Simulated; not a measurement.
# AlRh under changes of volume

One of the cells (13.196 Å³/atom); the others are scaled copies at fixed shape and fractional positions:

```xyz
2
Lattice="2.9773 0.0000 0.0000 0.0000 2.9773 0.0000 0.0000 0.0000 2.9773" Properties=species:S:1:pos:R:3 pbc="T T T"
Rh    1.4887    1.4887    1.4887
Al    0.0000    0.0000    0.0000
```

The cell comes from a database or a generator and needn't be the stable form of this composition.

| Item | Value |
| --- | --- |
| Program | unnamed code |
| Functional | PBEsol |
| Potentials or basis | JTH PAW |
| Cutoff | 2100 eV (not typed: the program's choice for these potentials) |
| k mesh | 9 × 9 × 9 |
| Occupations | fermi-dirac, width 0.05 eV |
| Spin | no spin polarisation |

```tsv
volume (Å³/atom)	energy over the lowest point (meV/atom)	pressure (GPa)
12.404	28.63	13.6
12.668	10.79	8.1
12.932	1.55	3.2
13.196	0.00	-1.2
13.460	?	?
13.724	16.80	-8.7
13.988	33.78	-11.8
```

Task: What does the run at 13.460 Å³/atom give?

Result: Energy over the lowest point 5.33 meV/atom; pressure -5.1 GPa.

Worked out: A Birch-Murnaghan fit of order 3 (a polynomial in V^(-2/3)) to the other rows has its minimum at 13.12 Å³/atom with B0 = V·E''(V) = 214 GPa and B' = 4.5. It gives 5.32 meV/atom at 13.460 Å³/atom, against the run's 5.33, and -dE/dV = -5.2 GPa, against -5.1.

Energies are extrapolated to zero smearing.

Time and hardware: 7 timed runs behind this (PBEsol single point; inputs of 2 atoms) needed 4.4 to 7.2 s of wall time each (median 5.7 s), on 2 threads of AMD EPYC 7R43 (Zen 3). Launch command: `dft run input.yaml --threads 2 --pin off --max-ram 5632MiB --backend cpu --events-out ev --progress --plain --runs-dir out`. The hosts were shared, and the program was a development build.
